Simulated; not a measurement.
**ZnPd across functionals**

```yaml
crystal:
  lattice:
    - [2.89914, 0.00000, 0.00000]
    - [0.00000, 2.89914, 0.00000]
    - [0.00000, 0.00000, 3.34600]
  atoms:
    - { symbol: Zn, position: [0.50000, 0.50000, 0.50000] }
    - { symbol: Pd, position: [0.00000, 0.00000, 0.00000] }
```

Atoms are numbered in the order listed.

The cell is COD entry 1538775, as deposited and not checked against the literature; nothing was relaxed.

Spin polarisation is left out, and whether a magnetic state lies lower isn't shown here.

One fixed cell is solved with several functionals by all-electron LAPW, scalar-relativistically. A positive pressure means that the functional wants a larger cell.

Settings: a Γ-centred 14×14×12 k mesh, Fermi–Dirac smearing of 0.08 eV, basis error target 1 meV/atom, no spin polarisation.

Order the settings by the pressure that they give at this fixed cell, lowest first.
A. PBE
B. PBEsol
C. r²SCAN
D. LDA

D (-9.40 GPa), B (-4.09 GPa), C (-1.54 GPa), A (3.84 GPa).

```json
{"setting": "PBE", "P (GPa)": "3.84", "lowest level at Γ above −25 eV, from the valence-band top or, without a gap, the Fermi level (eV)": "-9.47"}
{"setting": "LDA", "P (GPa)": "-9.40", "lowest level at Γ above −25 eV, from the valence-band top or, without a gap, the Fermi level (eV)": "-9.52"}
{"setting": "PBEsol", "P (GPa)": "-4.09", "lowest level at Γ above −25 eV, from the valence-band top or, without a gap, the Fermi level (eV)": "-9.50"}
{"setting": "r²SCAN", "P (GPa)": "-1.54", "lowest level at Γ above −25 eV, from the valence-band top or, without a gap, the Fermi level (eV)": "-9.78"}
```

Cost: 4 timed runs behind this (inputs of 2 atoms) took 33 to 42 s of wall time each, on one thread (processor not recorded). Launch command of the longest: `dft run input.yaml --threads 1 --pin off --max-ram 2048MiB --backend cpu --events-out ev --progress --plain --runs-dir out`. The program was a development build.
